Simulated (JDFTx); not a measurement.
Write the native input for JDFTx 1.7.0 (patched build) that does the following.

```
Task                                    : single point
Functional                              : PBEsol
Potentials or basis                     : PseudoDojo-SR-PBEsol-0.4.1-standard with smoothed tails
Cutoff                                  : 952 eV
Density cutoff                          : 7619 eV
k mesh                                  : 6 × 3 × 7
Occupations                             : fermi-dirac, width 0.05 eV
Spin                                    : no spin polarisation
Local potential set to -Z/r beyond      : 6 bohr
Bands                                   : 48
Density cutoff over wavefunction cutoff : 8
Max SCF steps                           : 100
SCF threshold on the energy             : 1e-09 Ha
Solver of the electrons                 : scf
Further solve for the empty bands       : yes
```

InS:

```
In S
1.0
     4.44300    0.00000    0.00000
     0.00000   10.64200    0.00000
     0.00000    0.00000    3.94000
In S
4 4
Direct
  0.37500 0.62100 0.50000
  0.62500 0.37900 0.50000
  0.87500 0.87900 0.00000
  0.12500 0.12100 0.00000
  0.50500 0.85500 0.50000
  0.49500 0.14500 0.50000
  0.00500 0.64500 0.00000
  0.99500 0.35500 0.00000
```

These files were run (other wordings do the same):

InS.in

```
lattice \
    8.3960531717     0.0000000000     0.0000000000 \
    0.0000000000    20.1104654183     0.0000000000 \
    0.0000000000     0.0000000000     7.4455209310
coords-type Lattice
ion In     0.3750000000     0.6210000000     0.5000000000 1
ion In     0.6250000000     0.3790000000     0.5000000000 1
ion In     0.8750000000     0.8790000000     0.0000000000 1
ion In     0.1250000000     0.1210000000     0.0000000000 1
ion S      0.5050000000     0.8550000000     0.5000000000 1
ion S      0.4950000000     0.1450000000     0.5000000000 1
ion S      0.0050000000     0.6450000000     0.0000000000 1
ion S      0.9950000000     0.3550000000     0.0000000000 1

ion-species pseudo/In.upf
ion-species pseudo/S.upf
elec-cutoff 35 280
elec-ex-corr gga-PBEsol
kpoint-folding 6 3 7
elec-smearing Fermi 0.0018374661
elec-n-bands 48
electronic-SCF nIterations 100 energyDiffThreshold 1e-09
electronic-minimize nIterations 30 energyDiffThreshold 1e-7
converge-empty-states yes
forces-output-coords Cartesian

dump-name run.$VAR
dump End Ecomponents EigStats BandEigs Kpoints Forces Stress ElecDensity Dtot KEdensity
```

Potentials or basis: PseudoDojo-SR-PBEsol-0.4.1-standard with smoothed tails.

Run with:

```bash
$ jdftx -c 1 -i InS.in -o InS.out
```

It gave:

| Property | Result |
| --- | --- |
| Pressure | -0.9 GPa |
| Largest force | 0.385 eV/Å |
| Band gap on the k mesh | 0.70 eV, indirect (least direct gap 1.38 eV) |
| Loewdin charges | In +0.29; S -0.24 e |

Caveat: the empty levels aren't tightly converged; spin-orbit coupling is left out, which moves the levels of the heavy elements; an odd mesh through Γ misses points on the zone boundary, where band edges often lie; the cell's inner coordinates are idealised or old, which leaves forces on the atoms.

Wall time 12 min on 1 thread of Intel(R) Xeon(R) 6975P-C (Granite Rapids), on a shared host, peak memory 1.3 GiB.
